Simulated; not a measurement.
# NaIn: all-electron results

```xyz
4
Lattice="0.0000 3.6660 3.6660 3.6660 0.0000 3.6660 3.6660 3.6660 0.0000" Properties=species:S:1:pos:R:3 pbc="T T T"
Na    0.0000    0.0000    0.0000
Na    1.8330    1.8330    1.8330
In    3.6660    3.6660    3.6660
In    5.4990    5.4990    5.4990
```

Atoms are numbered in the order listed.

The cell is COD entry 1538895, as deposited and not checked against the literature; nothing was relaxed.

No spin–orbit coupling, which matters for the heavy atoms here.

All numbers are computed: DFT, PBE, all-electron LAPW, scalar-relativistic; DFT, PBE, PAW with the program's default frozen-core files, scalar-relativistic.

For LAPW: a Γ-centred 9×9×9 k mesh, Fermi–Dirac smearing of 0.08 eV, basis error target 1 meV/atom, no spin polarisation. PAW takes a cutoff of 420 eV at this cell. The runs share mesh, smearing and spin set-up. Values come from LAPW unless marked.

```yaml
Löwdin_charges_with_0.04_e_of_the_cell_spilling_out_of_the_atomic_basis_so_their_sizes_and_signs_hang_on_that_basis: Na1 0.70, In3 -0.67 e
Pressure_at_this_cell: 1.43 GPa
Band_gap: "none: bands cross the Fermi level, a metal"
Volume_per_atom: 24.63 Å³
```

**Question.** Give the computed value. Density of states at the Fermi level (0.2 eV bin).

**Answer.** 0.66 states/eV per cell.

**Question.** Give the computed value. Bader charges (from the PAW run).

**Answer.** Na1 +0.74, In3 -0.74 e.

Run times: of two timed runs behind this (inputs of 4 atoms), the shorter took 37 s of wall time and the longer 51 s, on one thread (processor not recorded). Launch command: `dft run input.yaml --threads 1 --pin off --max-ram 3072MiB --backend cpu --events-out ev --progress --plain --runs-dir out`. The program was a development build.
